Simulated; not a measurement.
**SiO2 (P3_221), random displacements**

Computed with DFT PBE+D3(BJ), scalar-relativistic, plane waves, PAW. The runs took a 420 eV cutoff, a Γ-centred 6×6×4 mesh and Gaussian smearing (0.05 eV). No spin polarisation. Energies are free energies at this smearing, counted from the undisturbed cell; pressure is positive in compression.

The undisturbed cell (relaxed at this level):

```yaml
crystal:
  lattice:
    - [4.91528, 0.00000, 0.00000]
    - [-2.45764, 4.25676, 0.00000]
    - [0.00000, 0.00000, 5.42209]
  atoms:
    - { symbol: Si, position: [0.46612, 0.00000, 0.66667] }
    - { symbol: Si, position: [0.00000, 0.46612, 0.33333] }
    - { symbol: Si, position: [0.53388, 0.53388, 0.00000] }
    - { symbol: O, position: [0.27398, 0.41015, 0.22023] }
    - { symbol: O, position: [0.58985, 0.86384, 0.88690] }
    - { symbol: O, position: [0.13616, 0.72602, 0.55356] }
    - { symbol: O, position: [0.41015, 0.27398, 0.77977] }
    - { symbol: O, position: [0.86384, 0.58985, 0.11310] }
    - { symbol: O, position: [0.72602, 0.13616, 0.44644] }
```

After a displacement of all atoms with no net shift and a strain of the cell, the run gives ΔE = 265.3 meV/atom; stress (xx, yy, zz, yz, xz, xy; compression positive) (-4.11, 3.28, 3.43, 4.20, 0.86, -12.80) GPa; gap on the mesh 4.49 eV.

| atom | Fx (eV/Å) | Fy | Fz |
| --- | --- | --- | --- |
| Si1 | 0.720 | -3.703 | -6.802 |
| Si2 | 2.559 | 0.479 | 3.361 |
| Si3 | 0.832 | 5.275 | 3.637 |
| O4 | 0.970 | 0.546 | -2.240 |
| O5 | 1.400 | -2.484 | 1.858 |
| O6 | 2.873 | 2.876 | 2.618 |
| O7 | -1.885 | 1.364 | 0.127 |
| O8 | -4.883 | -0.466 | -5.268 |
| O9 | -2.586 | -3.888 | 2.710 |

(1) Which displacements (Å, in the unstrained cell) and strain were applied?

Results:

(1)
```csv
atom,ux,uy,uz
Si1,-0.01,-0.03,0.07
Si2,-0.04,-0.03,-0.10
Si3,0.00,-0.12,-0.01
O4,0.06,-0.06,0.11
O5,-0.02,0.00,-0.01
O6,-0.15,-0.03,-0.04
O7,0.06,0.00,-0.05
O8,0.05,0.21,0.13
O9,0.04,0.06,-0.10
```
Strain (Voigt, engineering shear): (0.0018, 0.0070, -0.0107, -0.0332, 0.0213, 0.0285).

Cost: 1 run of about 0.24 core-minutes, on Intel Xeon Platinum 8488C (Sapphire Rapids) (shared hosts).